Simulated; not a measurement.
The system is MgAu.

```xyz
2
Lattice="3.2590 0.0000 0.0000 0.0000 3.2590 0.0000 0.0000 0.0000 3.2590" Properties=species:S:1:pos:R:3 pbc="T T T"
Au    0.0000    0.0000    0.0000
Mg    1.6295    1.6295    1.6295
```

- Program: an electronic-structure code
- Task: relaxation of cell and atoms
- Functional: LDA
- Potentials or basis: built-in PAW
- Cutoff: 420 eV (not typed: the program's choice for these potentials)
- k mesh: 8 × 8 × 8
- Occupations: fermi-dirac, width 0.05 eV
- Spin: no spin polarisation

At the start: volume 17.31 Å³/atom.

**Question.** Where does the relaxation end?

**Answer.** It ends after 5 steps and the volume is 16.74 Å³/atom (-3.3 %); space group Pm-3m (No. 221, to 0.05 Å).

Step by step:
| step | energy change (eV) | largest force (eV/Å) | volume (Å³) |
| --- | --- | --- | --- |
| 1 | 0.0000 | 0.0000 | 34.61 |
| 2 | -0.0055 | 0.0000 | 32.68 |
| 3 | -0.0116 | 0.0000 | 33.53 |
| 4 | -0.0116 | 0.0000 | 33.48 |
| 5 | -0.0114 | 0.0000 | 33.48 |

Final structure:
```yaml
crystal:
  lattice:
    - [3.22295, 0.00000, 0.00000]
    - [0.00000, 3.22295, 0.00000]
    - [0.00000, 0.00000, 3.22295]
  atoms:
    - { symbol: Au, position: [0.00000, 0.00000, 0.00000] }
    - { symbol: Mg, position: [0.50000, 0.50000, 0.50000] }
```

Caveat: the plane-wave basis is chosen anew once the cell has moved, so the energies of steps on either side of that aren't comparable; the PAW data sets come from PBE, with cores solved anew for the run's functional, which leaves a small shift of forces and pressure.

The LDA cell relaxation behind this (2 atoms in its input) took 4.3 s of wall time on 2 threads of Arm Neoverse V1, with a peak memory of 0.29 GiB. Launch command: `dft run input.yaml --threads 2 --pin off --max-ram 5632MiB --backend cpu --events-out ev --progress --plain --runs-dir out`. The host was shared with other jobs. The program was a development build.
